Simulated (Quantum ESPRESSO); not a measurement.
# NbW in Quantum ESPRESSO: notebook

The runs below take NbW through projected density of states, work function, with PBE, PBEsol.

All numbers are computed with Quantum ESPRESSO 7.5; they aren't measurements. Logs are shortened: lines on timing, memory, paths and dates and some standing lists are left out, and cuts for length are marked.

### 1 Starting point

The cell holds a slab with vacuum, 6 atoms: a = 2.790 Å, b = 2.790 Å, c = 26.496 Å, α = 90.00°, β = 90.00°, γ = 109.14°.

### 2 Projected density of states, PBE

pw.in

```
&CONTROL
  calculation = 'scf'
  prefix = 'pwscf'
  outdir = './tmp'
  pseudo_dir = './pseudo'
  tprnfor = .true.
  disk_io = 'low'
  tefield = .true.
  dipfield = .true.
/
&SYSTEM
  ibrav = 0
  celldm(1) = 8
  nat = 6
  ntyp = 2
  ecutwfc = 70
  nbnd = 53
  occupations = 'smearing'
  smearing = 'mv'
  degauss = 0.00734986
  edir = 3
  emaxpos = 0.9812
  eopreg = 0.0377
  eamp = 0
/
&ELECTRONS
  conv_thr = 6d-09
  electron_maxstep = 150
  mixing_beta = 0.3
  mixing_mode = 'local-TF'
/
ATOMIC_SPECIES
W    183.8400 74_W_14_2.3_2.5_pbe_n_v1.0.upf
Nb    92.9064 41_Nb_13_1.5_1.7_pbe_n_v1.0.upf
CELL_PARAMETERS alat
  0.6590994064828   0.0000000000000   0.0000000000000
 -0.2161568369647   0.6226461671442   0.0000000000000
  0.0000000000000   0.0000000000000   6.2588288274655
ATOMIC_POSITIONS crystal
W      0.5000000000    0.5000000000    0.2830590659
Nb     0.0000000000    0.0000000000    0.3698354396
W      0.5000000000    0.5000000000    0.4566118132
Nb     0.0000000000    0.0000000000    0.5433881868
W      0.5000000000    0.5000000000    0.6301645604
Nb     0.0000000000    0.0000000000    0.7169409341
K_POINTS automatic
10 10 1 0 0 0
```

nscf.in

```
&CONTROL
  calculation = 'nscf'
  prefix = 'pwscf'
  outdir = './tmp'
  pseudo_dir = './pseudo'
  disk_io = 'low'
  tefield = .true.
  dipfield = .true.
/
&SYSTEM
  ibrav = 0
  celldm(1) = 8
  nat = 6
  ntyp = 2
  ecutwfc = 70
  nbnd = 53
  occupations = 'tetrahedra_opt'
  edir = 3
  emaxpos = 0.9812
  eopreg = 0.0377
  eamp = 0
/
&ELECTRONS
  conv_thr = 1d-08
  electron_maxstep = 150
  mixing_beta = 0.3
  mixing_mode = 'local-TF'
  startingwfc = 'random'
/
ATOMIC_SPECIES
W    183.8400 74_W_14_2.3_2.5_pbe_n_v1.0.upf
Nb    92.9064 41_Nb_13_1.5_1.7_pbe_n_v1.0.upf
CELL_PARAMETERS alat
  0.6590994064828   0.0000000000000   0.0000000000000
 -0.2161568369647   0.6226461671442   0.0000000000000
  0.0000000000000   0.0000000000000   6.2588288274655
ATOMIC_POSITIONS crystal
W      0.5000000000    0.5000000000    0.2830590659
Nb     0.0000000000    0.0000000000    0.3698354396
W      0.5000000000    0.5000000000    0.4566118132
Nb     0.0000000000    0.0000000000    0.5433881868
W      0.5000000000    0.5000000000    0.6301645604
Nb     0.0000000000    0.0000000000    0.7169409341
K_POINTS automatic
15 15 2 0 0 0
```

projwfc.in

```
&PROJWFC
  prefix = 'pwscf'
  outdir = './tmp'
  filpdos = 'p'
  Emin = -7
  Emax = 18
  DeltaE = 0.05
/
```

Potentials or basis: SPMS 1.0 PBE.

Command:

```sh
> OMP_NUM_THREADS=1 mpirun -n 2 pw.x -nk 2 -in pw.in > pw.out
> OMP_NUM_THREADS=1 mpirun -n 2 pw.x -nk 2 -in nscf.in > nscf.out
> OMP_NUM_THREADS=1 mpirun -n 1 projwfc.x -in projwfc.in > projwfc.out
```

pw.out:

```text
This program is part of the open-source Quantum ESPRESSO suite
     for quantum simulation of materials; please cite
         "P. Giannozzi et al., J. Phys.:Condens. Matter 21 395502 (2009);
         "P. Giannozzi et al., J. Phys.:Condens. Matter 29 465901 (2017);
         "P. Giannozzi et al., J. Chem. Phys. 152 154105 (2020);
     in publications or presentations arising from this work. More details at

     Presently no symmetry can be used with electric field

     K-points division:     npool     =       2
     Subspace diagonalization in iterative solution of the eigenvalue problem:
     a serial algorithm will be used

     G-vector sticks info
     --------------------
     sticks:   dense  smooth     PW     G-vecs:    dense   smooth      PW
     Sum         583     583    181               103761   103761   18357

     Using Slab Decomposition

     bravais-lattice index     =            0
     lattice parameter (alat)  =       8.0000  a.u.
     unit-cell volume          =    1315.0894 (a.u.)^3
     number of atoms/cell      =            6
     number of atomic types    =            2
     number of electrons       =        81.00
     number of Kohn-Sham states=           53
     kinetic-energy cutoff     =      70.0000  Ry
     charge density cutoff     =     280.0000  Ry
     scf convergence threshold =      6.0E-09
     mixing beta               =       0.3000
     number of iterations used =            8  local-TF  mixing
     Exchange-correlation= PBE
                           (   1   4   3   4   0   0   0)

     celldm(1)=   8.000000  celldm(2)=   0.000000  celldm(3)=   0.000000
     celldm(4)=   0.000000  celldm(5)=   0.000000  celldm(6)=   0.000000

     crystal axes: (cart. coord. in units of alat)
               a(1) = (   0.659099   0.000000   0.000000 )
               a(2) = (  -0.216157   0.622646   0.000000 )
               a(3) = (   0.000000   0.000000   6.258829 )

     reciprocal axes: (cart. coord. in units 2 pi/alat)
               b(1) = (  1.517222  0.526716 -0.000000 )
               b(2) = (  0.000000  1.606049  0.000000 )
               b(3) = (  0.000000 -0.000000  0.159774 )

     PseudoPot. # 1 for W  read from file:
     74_W_14_2.3_2.5_pbe_n_v1.0.upf
     Pseudo is Norm-conserving + core correction, Zval = 14.0
     Generated using ONCVPSP code by D. R. Hamann
     Using radial grid of 1408 points,  8 beta functions with:
                l(1) =   0
                l(2) =   0
                l(3) =   1
                l(4) =   1
                l(5) =   2
                l(6) =   2
                l(7) =   3
                l(8) =   3

     PseudoPot. # 2 for Nb read from file:
     41_Nb_13_1.5_1.7_pbe_n_v1.0.upf
     Pseudo is Norm-conserving + core correction, Zval = 13.0
     Generated using ONCVPSP code by D. R. Hamann
     Using radial grid of 1680 points,  6 beta functions with:
                l(1) =   0
                l(2) =   0
                l(3) =   1
                l(4) =   1
                l(5) =   2
                l(6) =   2

     atomic species   valence    mass     pseudopotential
     W                14.00   183.84000     W ( 1.00)
     Nb               13.00    92.90640     Nb( 1.00)

     No symmetry found

   Cartesian axes

     site n.     atom                  positions (alat units)
         1        W      tau(   1) = (   0.2214713   0.3113231   1.7716182  )
         2        Nb     tau(   2) = (   0.0000000   0.0000000   2.3147367  )
         3        W      tau(   3) = (   0.2214713   0.3113231   2.8578552  )
         4        Nb     tau(   4) = (   0.0000000   0.0000000   3.4009736  )
         5        W      tau(   5) = (   0.2214713   0.3113231   3.9440921  )
         6        Nb     tau(   6) = (   0.0000000   0.0000000   4.4872106  )

     number of k points=    52  Marzari-Vanderbilt smearing, width (Ry)=  0.0073
                       cart. coord. in units 2pi/alat
        k(    1) = (   0.0000000   0.0000000   0.0000000), wk =   0.0200000
        k(    2) = (   0.0000000   0.1606049   0.0000000), wk =   0.0400000
        k(    3) = (   0.0000000   0.3212097   0.0000000), wk =   0.0400000
        k(    4) = (   0.0000000   0.4818146   0.0000000), wk =   0.0400000
        k(    5) = (   0.0000000   0.6424194   0.0000000), wk =   0.0400000
        k(    6) = (   0.0000000  -0.8030243   0.0000000), wk =   0.0200000
[... 44 lines left out ...]
        k(   51) = (  -0.7586109   0.3790613   0.0000000), wk =   0.0400000
        k(   52) = (  -0.7586109  -1.0663824   0.0000000), wk =   0.0200000

     Dense  grid:   103761 G-vectors     FFT dimensions: (  30,  30, 270)

     Initial potential from superposition of free atoms

     starting charge      80.9915, renormalised to      81.0000

     negative rho (up, down):  9.050E-06 0.000E+00

     Adding external electric field

     Computed dipole along edir(3) :
        Dipole                0.0125 Ry au,          0.0317 Debye
        Dipole field          0.0001 Ry au,

        Potential amp.       -0.0115 Ry
        Total length         48.1830 bohr

     Starting wfcs are   60 randomized atomic wfcs

     Self-consistent Calculation

     iteration #  1     ecut=    70.00 Ry     beta= 0.30
     Davidson diagonalization with overlap
     ethr =  1.00E-02,  avg # of iterations =  2.5

     Adding external electric field

     Computed dipole along edir(3) :
        Dipole                0.0189 Ry au,          0.0481 Debye
        Dipole field          0.0002 Ry au,

        Potential amp.       -0.0174 Ry
        Total length         48.1830 bohr

     total energy              =    -830.56476361 Ry
     estimated scf accuracy    <       5.85176900 Ry

     iteration #  2     ecut=    70.00 Ry     beta= 0.30
     Davidson diagonalization with overlap
     ethr =  7.22E-03,  avg # of iterations =  1.0
[... 479 lines left out ...]
     iteration # 31     ecut=    70.00 Ry     beta= 0.30
     Davidson diagonalization with overlap
     ethr =  6.53E-11,  avg # of iterations =  1.1

     Adding external electric field

     Computed dipole along edir(3) :
        Dipole                0.0268 Ry au,          0.0682 Debye
        Dipole field          0.0003 Ry au,

        Potential amp.       -0.0247 Ry
        Total length         48.1830 bohr

     End of self-consistent calculation

          k = 0.0000 0.0000 0.0000 ( 12899 PWs)   bands (ev):

   -65.6218 -65.4409 -65.2678 -46.4327 -46.1554 -46.0318 -29.9146 -29.7059
   -29.5426 -29.4370 -29.3372 -29.2298 -29.1782 -29.1476 -28.9632 -22.6063
   -22.2852 -22.1645 -21.9296 -21.7069 -21.6912 -21.5852 -21.4630 -21.3328
     0.7542   1.2770   1.9345   3.7556   3.8456   3.8916   5.8457   6.0281
     6.3527   7.1606   7.2035   7.5070   7.5198   7.7117   7.9027   7.9945
     8.0251   8.3344   8.7756   8.9320   9.5459   9.9706  10.4380  10.5441
    10.8678  11.0243  11.0573  11.1252  11.1713

          k = 0.0000 0.1606 0.0000 ( 12923 PWs)   bands (ev):

   -65.6169 -65.4359 -65.2628 -46.4175 -46.1399 -46.0164 -29.9056 -29.6960
   -29.5332 -29.4797 -29.3821 -29.2669 -29.2224 -29.1844 -29.0010 -22.5911
   -22.2689 -22.1515 -22.0025 -21.7808 -21.7450 -21.6588 -21.5175 -21.3878
     1.0835   1.5918   2.2457   4.0654   4.1591   4.1850   5.9266   6.0963
     6.4048   7.0288   7.2108   7.3274   7.4465   7.6518   7.6788   7.7942
     8.1924   8.3158   8.4618   8.9244   9.2141  10.1986  10.2719  10.4497
    10.6826  10.7588  10.8856  10.9721  11.1662
[... 423 lines left out ...]
   -65.5627 -65.3808 -65.2076 -46.2540 -45.9738 -45.8503 -29.9814 -29.9031
   -29.8098 -29.7300 -29.5925 -29.5555 -29.4665 -29.4304 -29.2970 -22.8159
   -22.6005 -22.4756 -22.4334 -22.1437 -22.1069 -21.9970 -21.9217 -21.7974
     4.1807   4.2812   4.6148   4.9486   5.1309   5.4704   5.8379   6.1101
     6.1969   6.3132   6.4394   6.6445   6.7678   7.1141   7.4455   7.6395
     7.9164   7.9555   9.1551   9.5018   9.7550   9.8821  10.3109  10.5989
    11.1432  11.5813  12.0172  12.0423  12.5959

          k = 0.6069 0.0501 0.0000 ( 12990 PWs)   bands (ev):

   -65.5722 -65.3904 -65.2172 -46.2804 -46.0005 -45.8769 -30.0181 -29.9395
   -29.8250 -29.7694 -29.6088 -29.4471 -29.4012 -29.3126 -29.1400 -22.8697
   -22.6556 -22.5311 -22.4577 -22.1321 -22.0227 -21.9181 -21.6941 -21.5682
     3.6447   3.8847   4.2332   4.5336   5.0161   5.6238   6.2018   6.2881
     6.3506   6.3830   6.5566   6.6564   6.6902   6.9169   7.1430   7.5084
     7.6603   8.2816   9.9154  10.2030  10.3439  10.4361  10.7109  10.8422
    11.1335  11.3752  11.7866  12.0428  12.4165

          k =-0.7586-0.2634 0.0000 ( 12976 PWs)   bands (ev):

   -65.5700 -65.3881 -65.2149 -46.2714 -45.9912 -45.8676 -30.1168 -30.0403
   -29.8713 -29.8195 -29.6032 -29.4410 -29.3500 -29.2617 -29.0882 -23.0233
   -22.8111 -22.6850 -22.4496 -22.1251 -22.0127 -21.8442 -21.6192 -21.4929
     3.3153   3.7612   4.0252   4.3408   4.5026   5.2502   5.7587   5.9235
     6.0937   6.1657   6.2156   6.2312   7.5398   7.5713   8.4651   8.7504
     9.4883  10.0752  10.5838  10.7285  11.0072  11.0528  11.0742  11.1944
    11.3220  11.5128  11.7368  12.0394  12.4151

          k =-0.7586-0.1028 0.0000 ( 13016 PWs)   bands (ev):

   -65.5662 -65.3843 -65.2111 -46.2607 -45.9804 -45.8568 -30.1018 -30.0249
   -29.8554 -29.8133 -29.5965 -29.4345 -29.4148 -29.3271 -29.1542 -22.9994
   -22.7867 -22.6610 -22.4396 -22.1144 -22.0031 -21.9430 -21.7193 -21.5933
     3.6147   4.0643   4.2487   4.6842   4.7208   5.4648   5.9129   5.9907
     6.1331   6.2504   6.4775   6.5928   7.0370   7.3892   7.8204   8.2265
     8.5322   9.1970   9.9168  10.0947  10.3348  10.7782  11.0410  11.1468
    11.3346  11.5292  11.9198  12.2802  12.7518

          k =-0.7586 0.0579 0.0000 ( 13059 PWs)   bands (ev):

   -65.5563 -65.3743 -65.2011 -46.2328 -45.9521 -45.8285 -30.0670 -29.9900
   -29.8185 -29.7970 -29.5790 -29.5766 -29.4895 -29.4169 -29.3189 -22.9467
   -22.7328 -22.6072 -22.4137 -22.1849 -22.0868 -21.9789 -21.9617 -21.8388
     4.3499   4.6629   4.7663   4.9438   5.2218   5.4821   5.9161   6.0381
     6.2564   6.3273   6.4158   6.7433   7.0580   7.2547   7.3689   7.6304
     7.8959   8.1086   9.0974   9.4817   9.8939  10.1339  10.6784  10.8132
    11.2831  11.7450  12.0361  12.4526  13.3101

          k =-0.7586 0.2185 0.0000 ( 13050 PWs)   bands (ev):

   -65.5441 -65.3619 -65.1887 -46.1979 -45.9169 -45.7933 -30.0502 -29.9759
   -29.7982 -29.7772 -29.7441 -29.6546 -29.5575 -29.4902 -29.3953 -22.9324
   -22.7175 -22.5901 -22.4185 -22.3819 -22.2006 -22.0795 -22.0512 -21.9430
     4.5204   4.5669   4.7163   4.8668   4.9467   5.0449   5.3631   5.5551
     5.8770   6.0672   6.1761   6.2630   7.4154   7.4980   8.0342   8.2578
     8.9046   9.0106   9.7996   9.8715  10.1854  10.5430  10.6483  10.9380
    11.2022  11.8975  12.0605  12.3508  13.3182

          k =-0.7586 0.3791 0.0000 ( 13052 PWs)   bands (ev):

   -65.5342 -65.3519 -65.1787 -46.1694 -45.8882 -45.7646 -30.0987 -30.0283
   -29.8454 -29.8129 -29.7611 -29.7195 -29.5604 -29.5397 -29.3776 -23.0179
   -22.8037 -22.6746 -22.4996 -22.3562 -22.2827 -22.1611 -22.0265 -21.9151
     3.8393   4.0971   4.1955   4.2320   4.5625   4.6175   4.6805   5.1721
     5.4323   6.1031   6.5054   6.5838   7.5837   7.9466   8.5517   9.3275
     9.6562   9.9179  10.2257  10.2546  10.8541  11.1692  11.3151  12.1587
    12.2371  12.4935  12.7665  13.0734  13.3423

          k =-0.7586-1.0664 0.0000 ( 13056 PWs)   bands (ev):

   -65.5304 -65.3481 -65.1749 -46.1585 -45.8771 -45.7535 -30.1368 -30.0672
   -29.8840 -29.8185 -29.7549 -29.7243 -29.5654 -29.5332 -29.3708 -23.0761
   -22.8624 -22.7333 -22.5027 -22.3463 -22.2857 -22.1640 -22.0167 -21.9042
     3.5877   3.9142   3.9470   3.9796   4.3669   4.4003   4.4224   4.8880
     5.3609   6.1228   6.6000   6.7707   7.9079   8.0911   9.1450   9.4817
     9.7980   9.8719  10.1667  10.7001  10.7111  11.1696  11.3608  12.8769
    12.9244  13.2450  13.8199  13.8694  14.0282

     the Fermi energy is     8.1968 ev

!    total energy              =    -830.47691435 Ry
     estimated scf accuracy    <          5.3E-09 Ry
     smearing contrib. (-TS)   =      -0.00038338 Ry
     internal energy E=F+TS    =    -830.47653097 Ry

     The total energy is F=E-TS. E is the sum of the following terms:
     one-electron contribution =   -6234.84272551 Ry
     hartree contribution      =    3129.88614183 Ry
     xc contribution           =    -175.63239336 Ry
     ewald contribution        =    2450.11243917 Ry
     electric field correction =       0.00000689 Ry

     convergence has been achieved in  31 iterations

     Forces acting on atoms (cartesian axes, Ry/au):

     atom    1 type  1   force =    -0.00000000   -0.00000000    0.01555128
     atom    2 type  2   force =    -0.00000002   -0.00000000   -0.01726768
     atom    3 type  1   force =    -0.00000000   -0.00000000    0.00297672
     atom    4 type  2   force =     0.00000001    0.00000001   -0.00468850
     atom    5 type  1   force =     0.00000000   -0.00000001    0.01892931
     atom    6 type  2   force =     0.00000001    0.00000001   -0.01550113

     Total force =     0.034197     Total SCF correction =     0.000550

=------------------------------------------------------------------------------=
   JOB DONE.
=------------------------------------------------------------------------------=
```

Run time: 53 min. Hardware: 2 MPI ranks of Arm Neoverse V2, shared host; peak memory 2.6 GiB.

What came out:

| Quantity | Value |
| --- | --- |
| Free energy | -11299.2140 eV |
| Largest force | 0.487 eV/Å |
| Band gap on the k mesh | none (metal or under the smearing width) |
| Dipole across the slab | 0.07 D |

Forces in eV/Å, atoms in the order of the input:
```
W    0.000  0.000  0.400
Nb   0.000  0.000 -0.444
W    0.000  0.000  0.077
Nb   0.000  0.000 -0.121
W    0.000  0.000  0.487
Nb   0.000  0.000 -0.399
```

Levels at points of the mesh, in eV from the Fermi level:
| k point | band 37 | band 38 | band 39 | band 40 | band 41 | band 42 | band 43 | band 44 | band 45 | band 46 |
| --- | --- | --- | --- | --- | --- | --- | --- | --- | --- | --- |
| (0.00, 0.00, 0.00) | -0.68 | -0.49 | -0.29 | -0.20 | -0.17 | 0.14 | 0.58 | 0.74 | 1.35 | 1.77 |
| (0.00, -0.50, 0.00) | -0.66 | -0.63 | 0.27 | 0.55 | 1.29 | 1.88 | 2.39 | 2.53 | 2.81 | 2.86 |
| (-0.50, 0.00, 0.00) | -0.66 | -0.63 | 0.27 | 0.55 | 1.29 | 1.88 | 2.39 | 2.53 | 2.81 | 2.86 |
| (-0.50, -0.50, 0.00) | -0.29 | -0.11 | 0.95 | 1.28 | 1.60 | 1.68 | 1.97 | 2.50 | 2.51 | 2.97 |

States per cell in windows of 1 eV (zero at the Fermi level; states under -8 eV left out):
| from (eV) | total | W#1 d wfc3 | W#5 d wfc3 | Nb#6 d wfc3 | W#3 d wfc3 | Nb#2 d wfc3 | Nb#4 d wfc3 |
| --- | --- | --- | --- | --- | --- | --- | --- |
| -8.0 | 0.08 | 0.00 | 0.00 | 0.00 | 0.00 | 0.00 | 0.00 |
| -7.0 | 0.47 | 0.01 | 0.01 | 0.00 | 0.01 | 0.00 | 0.01 |
| -6.0 | 0.85 | 0.02 | 0.03 | 0.02 | 0.02 | 0.02 | 0.03 |
| -5.0 | 2.56 | 0.17 | 0.33 | 0.13 | 0.31 | 0.28 | 0.28 |
| -4.0 | 5.92 | 0.71 | 1.07 | 0.51 | 0.90 | 0.89 | 0.70 |
| -3.0 | 5.85 | 0.83 | 1.30 | 0.73 | 1.06 | 0.72 | 0.77 |
| -2.0 | 8.90 | 1.78 | 1.28 | 1.36 | 1.45 | 1.24 | 1.24 |
| -1.0 | 8.21 | 1.43 | 0.83 | 1.50 | 1.06 | 1.02 | 1.20 |
| 0.0 | 4.11 | 0.84 | 0.46 | 0.86 | 0.39 | 0.46 | 0.40 |
| 1.0 | 5.34 | 0.99 | 0.74 | 1.08 | 0.65 | 0.65 | 0.67 |
| 2.0 | 7.44 | 1.34 | 1.31 | 1.17 | 1.18 | 1.11 | 0.92 |
| 3.0 | 6.17 | 0.80 | 1.00 | 1.02 | 1.08 | 0.91 | 0.98 |
| 4.0 | 1.72 | 0.16 | 0.24 | 0.17 | 0.25 | 0.36 | 0.27 |

(Continued in part 2 of 2.)
